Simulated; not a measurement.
**Al2Ru (I4/mmm) under several functionals**

Plane-wave DFT with scalar-relativistic PAW potentials. The same structure was relaxed (cell and atoms, symmetry kept) in separate runs at each level. Whether it is the stable form of this composition wasn't checked. No spin polarisation.

**Question.** How do the levels LDA, PBE, PBE+D3(BJ), PBEsol, r2SCAN compare?

**Answer.**
| level | cutoff (eV) | k mesh | V (Å³/atom) | a (Å) | c (Å) | B0 (GPa) |
| --- | --- | --- | --- | --- | --- | --- |
| LDA | 420 | 18×18×18 | 13.367 | 3.099 | 8.352 | – |
| PBE+D3(BJ) | 420 | 18×18×18 | 13.567 | 3.117 | 8.377 | – |
| PBEsol | 420 | 18×18×18 | 13.678 | 3.121 | 8.423 | 178 |
| r2SCAN | 500 | 18×18×18 | 13.717 | 3.122 | 8.445 | 183 |
| PBE | 420 | 18×18×18 | 14.012 | 3.150 | 8.474 | 167 |

The usual order of volumes, LDA < PBEsol < PBE, holds here (13.367, 13.678, 14.012 Å³/atom). As a rule LDA overbinds; PBEsol, built on the gradient expansion of slowly varying densities, lies between LDA and PBE; PBE's stronger gradient term for exchange weakens bonds. Adding D3 to PBE changes the volume by -3.2 %; the term is attractive, so it pulls cells in. In metals the pairwise form ignores screening by the conduction electrons and often pulls in too far. r2SCAN lies 2.1 % under PBE in volume. B0 goes from 178.0 to 167.1 GPa as the volume grows by 2.4 %; on one curve with B' = 4.4 the volume alone, B ∝ V^(−B'), would give 160.0 GPa, and the rest of the difference is the functional's own stiffness.

Timing: 20 of the runs behind this (inputs of 3 atoms) took 45 s to 3.3 min of wall time each (median 65 s), on one thread of various AMD EPYC, Arm Neoverse and Intel Xeon processors (where recorded). Among them: PBE fixed-volume relaxation (7 runs), 45 to 60 s each; LDA cell relaxation, 3.3 min. The times give a sense of scale, and aren't a controlled comparison. Some hosts were shared with other jobs. The program was a development build.
